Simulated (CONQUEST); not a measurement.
Runs of CONQUEST 1.3 on Al. Symmetry: Fm-3m, No. 225, cubic system. Conventional cell: a = 4.050 Å, b = 4.050 Å, c = 4.050 Å, α = 90.00°, β = 90.00°, γ = 90.00°. Al (site symmetry m-3m) is surrounded by 12 Al at 2.86 Å. 

| task | level | potentials or basis | spin | cell | k mesh | smearing | SCF tolerance | ensemble | temperature | max steps of the ions | other keys | mesh quality | gap on the mesh (eV) | pressure (GPa) |
| --- | --- | --- | --- | --- | --- | --- | --- | --- | --- | --- | --- | --- | --- | --- |
| single point | RPBE | PseudoDojo NC PBE, DZP, grid cutoff 100 Ha | collinear, ferrimagnetic start | as given | 9 × 9 × 7 | methfessel-paxton of order 2 0.2 eV | 1e-06 | - | - | - | SC.LateStageReset = 10; SC.AbsResidual = T; … | not flagged | none | 0.4 |
| single point | PBE | PseudoDojo NC PBE, DZP, grid cutoff 120 Ha | off | atoms of the box moved at random, drawn with an rms of 0.05 Å | 9 × 9 × 7 | fermi-dirac 0.05 eV | 1e-06 | - | - | - | - | not flagged | none | 0.3 |
| single point | PBE | PseudoDojo NC PBE, DZP, grid cutoff 120 Ha | off | as given | 9 × 9 × 7 | fermi-dirac 0.05 eV | 1e-06 | - | - | - | - | not flagged | none | (a) |
| density of states | LDA-GTH | PseudoDojo NC LDA, SZP, grid cutoff 80 Ha | off | volume scaled by 1.25 | 7 × 7 × 5 | fermi-dirac 0.1 eV | 1e-06 | - | - | - | - | not flagged | none | - |
| density of states | B86bPBE | PseudoDojo NC PBE, SZP, grid cutoff 120 Ha | off | volume scaled by 1.15 | 7 × 7 × 5 | fermi-dirac 0.027 eV | 1e-06 | - | - | - | - | not flagged | none | - |

Task: Fill in the values left out.

Result: (a) 0.2.

Caveats: the basis of atomic orbitals isn't converged, which shifts pressures, moduli and gaps; the potentials were made for another functional, which shifts forces and pressure (some runs); the box holds several primitive cells, so bands are folded and the points are those of the box's own zone (some runs); the atomic basis is small (some runs); the run breaks the cell's symmetry a little (some runs).

A gap of «none» marks a metal or a gap under the smearing width.

Cost: 5 timed runs behind this took 8.6 to 65 s of wall time each (median 59 s), on one thread of various AMD EPYC and Intel Xeon processors. Among them: RPBE single point, 60 s; PBE single point (2 runs), 59 to 65 s each. Launch command of the longest: `Conquest`. Each time covers all that its run computed. The hosts were shared with other jobs, which can slow a run.
